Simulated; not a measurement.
# MgCrO4 — electric field gradients

The cell is a measured structure from the Crystallography Open Database (COD), its atoms then relaxed with PBE in this cell.

Space group Cmcm (No. 63); a = 5.4970, b = 8.3680, c = 6.1470 Å.

```
site  Wyckoff  site symmetry       x       y       z
  Mg       4a          2/m..  0.0000  0.0000  0.0000
  Cr       4c            m2m  0.5000  0.8600  0.2500
  O5       8f            m..  0.5000  0.7482  0.0359
  O9       8g            ..m  0.2488  0.9758  0.2500
```

One atom of each set is listed; the run and its k-mesh use a cell of 12 atoms with edges of 5.01, 5.01, 6.15 Å.

The numbers come from a DFT calculation (PBE, plane waves and PAW, scalar-relativistic, 420 eV cutoff, Γ-centred 4×4×3 k-points, Fermi–Dirac smearing 0.02 eV).

Conventions: |V_zz| ≥ |V_yy| ≥ |V_xx|, η = (V_xx − V_yy)/V_zz, C_Q = eQV_zz/h.

²⁵Mg: I = 5/2, Q = 199.4 mb; Cr-53: I = 3/2, Q = -150.0 mb; ¹⁷O: I = 5/2, Q = -25.58 mb. Quadrupole moments are those of Pyykkö's year-2017 table.

| site | atoms | first shell | V_zz (10²¹ V/m²) | η | C_Q (MHz) |
| --- | --- | --- | --- | --- | --- |
| Mg | 2 | 6 O at 2.07–2.09 Å | -0.57 | 0.84 | -2.76 |
| Cr | 2 | 4 O at 1.61–1.69 Å | 0.95 | 0.61 | -3.44 |
| O5 | 4 | 1 Cr at 1.61 Å, 1 Mg at 2.09 Å, angle 131° | 2.16 | 0.88 | -1.34 |
| O9 | 4 | 1 Cr at 1.69 Å, 2 Mg at 2.07 Å | 4.68 | 0.05 | -2.90 |

At O9 V_zz points along its shortest bond, to Cr (within 1°).

At this cell the principal stresses reach 6 GPa in size with PBE, which can matter for small gradients.

The relaxation (5 steps) took 16 s of wall time (16 s of CPU time) and 0.52 GiB at its peak, on 1 thread of Intel Xeon 6975P-C (Granite Rapids) (x86_64; 16 cores open to the job, memory cap 3.0 GiB, no GPU), a shared host with a load of 0.2 a core.
